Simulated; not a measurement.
Independent-particle absorption of Al$_{2}$O$_{3}$ (R3m, a = 3.003 Å, b = 3.003 Å, c = 17.340 Å, α = 90.00°, β = 90.00°, γ = 120.00°), no local fields or excitons, 0.1 eV broadening. All numbers below come from DFT r2SCAN, scalar-relativistic, plane waves, PAW.

Plane waves to 500 eV, a k mesh through Γ of 12×12×12 on the computed 5-atom cell and Gaussian smearing (0.02 eV); no spin polarisation. The spectrum is summed on a 18×18×18 mesh.

```
Al O
1.0
     1.50139    0.86683    5.78003
    -1.50139    0.86683    5.78003
     0.00000   -1.73366    5.78003
Al O
2 3
Direct
  0.80695 0.80695 0.80695
  0.30668 0.30668 0.30668
  0.97195 0.97195 0.97195
  0.41787 0.41787 0.41787
  0.19355 0.19355 0.19355
```

(photon energy (eV), ε2,zz): (0.0, 0.00), (0.4, 0.00), (0.8, 0.00), (1.2, 0.00), (1.6, 0.00), (2.0, 0.00), (2.4, 0.00), (2.8, 0.00), (3.2, 0.00), (3.6, 0.00), (4.0, 0.00), (4.4, 0.00), (4.8, 0.00), (5.2, 0.24), (5.6, 0.44), (6.0, 0.53), (6.4, 0.59), (6.8, 0.65), (7.2, 0.73), (7.6, 0.90), (8.0, 0.97), (8.4, 1.06), (8.8, 1.33), (9.2, 0.81), (9.6, 0.75), (10.0, 1.02), (10.4, 2.11), (10.8, 1.99), (11.2, 1.80), (11.6, 2.73), (12.0, 1.76), (12.4, 1.86), (12.8, 1.93), (13.2, 2.91), (13.6, 3.75), (14.0, 3.82)

The strongest peak lies near 14.0 eV. ε∞ (xx, yy, zz) = 3.1, 3.1, 2.9.

This form isn't the usual stable structure of the compound.

Cost: 1 run of about 6.6 core-minutes, on Arm Neoverse V2 (shared hosts).